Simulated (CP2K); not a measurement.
Runs of CP2K 2026.2 on ZrO2. Symmetry: Pca2_1, No. 29, orthorhombic system. Conventional cell: a = 5.260 Å, b = 5.068 Å, c = 5.077 Å, α = 90.00°, β = 90.00°, γ = 90.00°. Zr (site symmetry 1) has 7 O at 2.05 to 2.26 Å as nearest neighbours. Around O (site symmetry 1) lie 4 Zr at 2.11 to 2.26 Å. O (site symmetry 1) has 3 Zr at 2.05 to 2.15 Å as nearest neighbours. Measurements of this composition are mostly on another form, of space group No. 14.

```csv
potentials or basis,ADDED_MOS,gap on the mesh (eV),pressure (GPa),largest force (eV/Å)
"GTH_POTENTIALS Zr GTH-PBE-q12, O GTH-PBE-q6; TZVP-MOLOPT-SR-GTH, TZVP-MOLOPT-GTH basis",[42],3.80,5.8,0.25
"POTENTIAL_UZH Zr GTH-PBE-q12, O GTH-PBE-q6; TZV2P-MOLOPT-PBE-GTH basis",[42],(a),8.2,0.25
"POTENTIAL_UZH Zr GTH-PBE-q12, O GTH-PBE-q6; ccGRB-D basis",[42],3.89,9.8,0.27
"POTENTIAL_UZH Zr GTH-PBE-q12, O GTH-PBE-q6; DZVP-MOLOPT-PBE-GTH basis",[42],3.88,8.7,0.27
"GTH_POTENTIALS Zr GTH-PBE-q12, O GTH-PBE-q6; SZV-MOLOPT-SR-GTH basis",[24],2.94,(b),0.55
```

Alike in all rows: task band structure; level PBE; no spin polarisation; cell as given; k mesh 4 × 4 × 4; smearing fermi-dirac 0.05 eV.

Fill in the values left out.

(a) 3.94; (b) 10.0.

Caveats: the basis of atomic orbitals isn't converged, which shifts pressures, moduli and gaps; a minimal basis gives rough bond lengths, pressures and levels (some runs).

A k mesh can miss the band edges, and the runs leave out spin-orbit coupling on Zr.

Cost: 5 timed runs behind this (PBE band structure; inputs of 12 atoms) took 41 s to 6.7 min of wall time each (median 2.4 min), on one thread of Arm Neoverse V1. Launch command: `OMP_NUM_THREADS=1 cp2k.psmp -i zro2_bands.inp -o zro2_bands.out`. The hosts were shared with other jobs.
